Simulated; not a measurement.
A plane-wave DFT run (scalar-relativistic PAW potentials unless the input names others): input and command.

```yaml
crystal:
  lattice:
    - [3.0150739521, -5.2213863907, 0.0007213272]
    - [3.0150739521, 5.2213863907, 0.0007213272]
    - [-1.9390803593, 0.0, 6.7958993244]
  atoms:
    - { symbol: Al, position: [0.833382044, 0.166617956, 0.0] }
    - { symbol: Al, position: [0.166617956, 0.833382044, 0.0] }
    - { symbol: Cl, position: [0.7999061482, 0.7999061482, 0.8030205032] }
    - { symbol: Cl, position: [0.2000938518, 0.2000938518, 0.1969794968] }
    - { symbol: Cl, position: [0.5632153869, 0.9263987551, 0.1967998822] }
    - { symbol: Cl, position: [0.0736012449, 0.4367846131, 0.8032001178] }
    - { symbol: Cl, position: [0.4367846131, 0.0736012449, 0.8032001178] }
    - { symbol: Cl, position: [0.9263987551, 0.5632153869, 0.1967998822] }
basis:
  ecutwfc: 420
kpoints:
  mp_grid: { grid: [6, 6, 4] }
hamiltonian:
  xc: pbe
scf:
  max_iter: 60
output:
  forces: true
  eigenvalues: true
  stress: true
```

```bash
dft run input.yaml --threads 1 --pin off --max-ram 2560MiB --backend cpu --events-out ev --progress --plain --runs-dir out
```

Task: What will the program do with this input?

Result: The program refuses it, because of no occupation method (scf.occupations: {"method": "gaussian", "width": 0.02} → not typed). With the sound run's settings it is accepted.

Abridged log:
```
Error: YAML parse error: `scf.occupations.method` is required: fixed only where the cell keeps a band gap throughout the run, explicit beside scf.occupations.values (under evaluate: without them), else a smearing such as fermi_dirac (scf.occupations.width is optional; its entry in the input reference gives the default)
```